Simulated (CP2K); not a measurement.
Crystal: CuNi.

```
CELL_PARAMETERS angstrom
4.31556 0.00000 0.00000
3.60414 2.37365 0.00000
3.60414 1.08021 2.11361
ATOMIC_POSITIONS crystal
Cu 0.00000 0.00000 0.00000
Ni 0.50000 0.50000 0.50000
```

The cell comes from a database or a generator and needn't be the stable form of this composition.

```yaml
Program: CP2K 2026.2
Task: single point
Functional: PBE
Potentials_or_basis: GTH_POTENTIALS Cu GTH-PBE-q11, Ni GTH-PBE-q18; TZVP-MOLOPT-SR-GTH basis
Density_cutoff: 8163 eV
k_mesh: 12 × 12 × 12
Occupations: fermi-dirac, width 0.05 eV
Spin: collinear spin, ferromagnetic start
Starting_moments: "[0.6, 1.0] μB"
```

On this cell: pressure 10.5 GPa; largest force under 0.003 eV/Å; net moment 0.00 μB per cell.

The same run follows on a disturbed copy (atoms moved at random, drawn with an rms of 0.05 Å):

```
Cu Ni
1.0
     4.31556    0.00000    0.00000
     3.60414    2.37365    0.00000
     3.60414    1.08021    2.11361
Cu Ni
1 1
Direct
  0.02758 0.99461 0.99062
  0.48081 0.51947 0.49737
```

Problem. What changes?

Solution. The energy moves by +15.1 meV/atom; pressure 11.3 GPa; largest force 0.685 eV/Å; net moment 0.00 μB per cell.

Forces in eV/Å, atoms in the order of the input:
```
Cu  -0.682  0.002 -0.061
Ni   0.634 -0.017  0.053
```

Stress tensor (GPa, compression positive):
```
12.53  0.39  0.60
 0.39 10.43 -0.30
 0.60 -0.30 10.80
```

The forces don't sum to zero, so they hold noise of the program's grid.

Caveats: the basis of atomic orbitals isn't converged, which shifts pressures, moduli and gaps.

Timing: one of the runs behind this, the PBE single point (2 atoms in its input), needed 23 min of wall time on one thread of Intel Xeon 6975P-C (Granite Rapids). The command was `OMP_NUM_THREADS=1 cp2k.psmp -i cuni_scf.inp -o cuni_scf.out`. The host was shared with other jobs.
